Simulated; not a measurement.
Gd2CCl (R-3m): the volume from the results

The reference geometry is a structure from the Materials Project; nothing is relaxed.

Settings: PBE, 9×9×9 k mesh, Fermi–Dirac smearing of 0.1 eV. PAW means the program on its default frozen-core files. Site moments are integrated in spheres about the atoms.

The run was typed so:

```yaml
crystal:
  lattice:
    - [1.8485340378, 1.0672516243, 6.8577207822]
    - [-1.8485340378, 1.0672516243, 6.8577207822]
    - [0.0, -2.1345032486, 6.8577207822]
  atoms:
    - { symbol: Gd, position: [0.77051407, 0.77051407, 0.77051407], spin: 7.0 }
    - { symbol: Gd, position: [0.22948593, 0.22948593, 0.22948593], spin: 7.0 }
    - { symbol: C, position: [0.5, 0.5, 0.5] }
    - { symbol: Cl, position: [0.0, 0.0, 0.0] }
magnetization:
  spin_polarized: true
kpoints:
  mp_grid: { grid: [9, 9, 9] }
scf:
  occupations: { method: fermi_dirac, width: 0.1 }
hamiltonian:
  xc: pbe
  pseudopotentials: { kind: paw }
output:
  forces: true
  stress: true
  eigenvalues: true
  populations: true
  write_density: true
  write_potential: true
  elf: true
  volumetric_format: npy
```

Command: `dft run input.yaml --threads 2 --pin off --max-ram 6144MiB --backend cpu --events-out ev --progress --plain --runs-dir out`

The cell is scaled evenly, and every run starts from the same moments. Some of the runs:

```tsv
V/V₀	cell moment (μB)	largest site moment (μB)	F − F(V₀) (meV/atom)	pressure (GPa)
0.74	14.10	6.74	646	49.7
0.86	14.19	6.83	152	18.7
1.1	14.26	6.89	36	-5.8
```

Question: Another run of the series gave cell moment (μB) = 14.03, largest site moment (μB) = 6.66, F − F(V₀) (meV/atom) = 1318, pressure (GPa) = 85.3. At which V/V₀ was it made?
A. 1.25
B. 0.66
C. 0.92
D. 1.04
E. 0.96
F. 0.8

Answer: B. V/V₀ = 0.66.

Question: Another run of the series gave cell moment (μB) = 14.24, largest site moment (μB) = 6.87, F − F(V₀) (meV/atom) = 13, pressure (GPa) = 4.5. At which V/V₀ was it made?
A. 1.25
B. 1.04
C. 0.8
D. 0.96
E. 0.66
F. 0.92

Answer: D. V/V₀ = 0.96.

The whole series:

```csv
V/V₀,cell moment (μB),largest site moment (μB),F − F(V₀) (meV/atom),pressure (GPa)
0.66,14.03,6.66,1318,85.3
0.74,14.10,6.74,646,49.7
0.8,14.15,6.79,341,31.7
0.86,14.19,6.83,152,18.7
0.92,14.23,6.86,48,9.3
0.96,14.24,6.87,13,4.5
1,14.25,6.88,0,0.7
1.04,14.26,6.89,5,-2.4
1.1,14.26,6.89,36,-5.8
1.25,14.23,6.88,199,-10.6
```

Without U a semilocal functional puts the f levels too near the Fermi level, which can change moments and the order of magnetic states; site and cell moments are spin moments. Under strong compression frozen cores are worth checking against an all-electron run. Spin–orbit coupling is left out although heavy atoms are present. With open f shells a run can end in a state that isn't the lowest. The magnetic state is the one that this cell and start allow. It needn't be the compound's measured order, which may need a larger cell or be absent.

Timing: 10 timed runs behind this (inputs of 4 atoms) needed 10 to 20 s of wall time each (median 15 s), on 2 threads of Intel Xeon 6975P-C (Granite Rapids). The hosts were shared, and the program was a development build.
